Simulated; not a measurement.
## GaP: from pressures at one cell to lattice constants

```xyz
2
Lattice="0.0000 2.7252 2.7252 2.7252 0.0000 2.7252 2.7252 2.7252 0.0000" Properties=species:S:1:pos:R:3 pbc="T T T"
Ga    0.0000    0.0000    0.0000
P     4.0879    4.0879    4.0879
```

The cell is COD entry 9008846, as deposited and not checked against the literature; nothing was relaxed.

All-electron LAPW, scalar-relativistic.

The runs use a Γ-centred 10×10×10 k mesh, Fermi–Dirac smearing of 0.05 eV, basis error target 0.5 meV/atom, no spin polarisation.

With PBE, a Birch–Murnaghan fit over five volumes gives V0 = 20.86 Å³/atom, B0 = 76.7 GPa and B0′ = 4.47. At the listed cell (20.24 Å³/atom) the functionals give these pressures:

```
functional  P (GPa)
       PBE     2.48
       LDA    -2.73
    PBEsol    -0.57
    r²SCAN     0.07
```

Taking the stiffness at this cell, B = B0 + B0′P = 87.8 GPa, to hold for all functionals, estimate each one's zero-pressure volume for this shape.

Murnaghan's form from the cell, V0 = V (1 − B0′P/B)^(−1/B0′), gives LDA 19.66, PBEsol 20.11, r²SCAN 20.26 Å³/atom, against 20.86 for PBE; in length, LDA -2.0 %, PBEsol -1.2 %, r²SCAN -1.0 % from PBE. Each functional's own stiffness differs, by 20 to 30 % at times, and the shifts of volume are uncertain by as much.

A second LDA run at V/V(cell) = 0.96 gives 0.75 GPa. Use both LDA points to improve its estimate.

The mean modulus over that step is −ΔP/Δln V = 85 GPa. A Murnaghan curve with the same B0′ through both points has B0 = 90 GPa and V0 = 19.59 Å³/atom, which replaces the first estimate of 19.66.

Time and hardware: 14 timed runs behind this (inputs of 2 atoms) took 12 to 25 s of wall time each (median 20 s), on one thread of Arm Neoverse V2 or Intel Xeon Platinum 8488C (Sapphire Rapids), where recorded. Some hosts were shared with other jobs. The program was a development build.
